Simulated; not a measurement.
Crystal: CsFe2As2.

```
Cs As Fe
1.0
    -1.87255    1.83584    8.00644
     1.87255   -1.83584    8.00644
     1.87255    1.83584   -8.00644
Cs As Fe
1 2 2
Direct
  0.00000 0.00000 0.00000
  0.34437 0.34437 0.00000
  0.65563 0.65563 0.00000
  0.25000 0.75000 0.50000
  0.75000 0.25000 0.50000
```

The cell is a database's computed one.

The cell isn't the ideal one: strained by +2 %.

| Quantity | Value |
| --- | --- |
| Program | unnamed code |
| Task | relaxation of the atoms |
| Functional | PBE |
| Potentials or basis | built-in PAW |
| Cutoff | 420 eV (not typed: the program's choice for these potentials) |
| k mesh | 7 × 7 × 7 |
| Occupations | fermi-dirac, width 0.05 eV |
| Spin | collinear spin, ferromagnetic start |
| Starting moments | [0.0, 0.0, 0.0, 3.0, 3.0] μB |

At the start: volume 22.02 Å³/atom.

Question: Where does the relaxation end?

Answer: Over 4 steps the energy falls by 9.7 meV/atom; space group Immm (No. 71, to 0.05 Å); moment 1.82 μB per cell.

Step by step:
```tsv
step	energy change (eV)	largest force (eV/Å)
1	0.0000	0.6817
2	-0.0386	0.3088
3	-0.0484	0.0034
4	-0.0484	0.0034
```

Final structure:
```xyz
5
Lattice="-1.8726 1.8358 8.0064 1.8726 -1.8358 8.0064 1.8726 1.8358 -8.0064" Properties=species:S:1:pos:R:3 pbc="T T T"
Cs    0.0000    0.0000    0.0000
As    0.0000    0.0000    5.4468
As    0.0000    0.0000   10.5661
Fe    1.8726    0.0000    4.0170
Fe    0.0000    1.8358    3.9894
```

Caveat: only a ferromagnetic start was run, and an antiferromagnetic order may lie lower in energy; the thresholds are loose for stress.

Cost: the PBE relaxation behind this (5 atoms in its input) needed 84 s on 2 threads of Arm Neoverse V2, with a peak memory of 0.76 GiB. Launch command: `dft run input.yaml --threads 2 --pin off --max-ram 5632MiB --backend cpu --events-out ev --progress --plain --runs-dir out`. The host was shared, so the time is rough. The program was a development build.
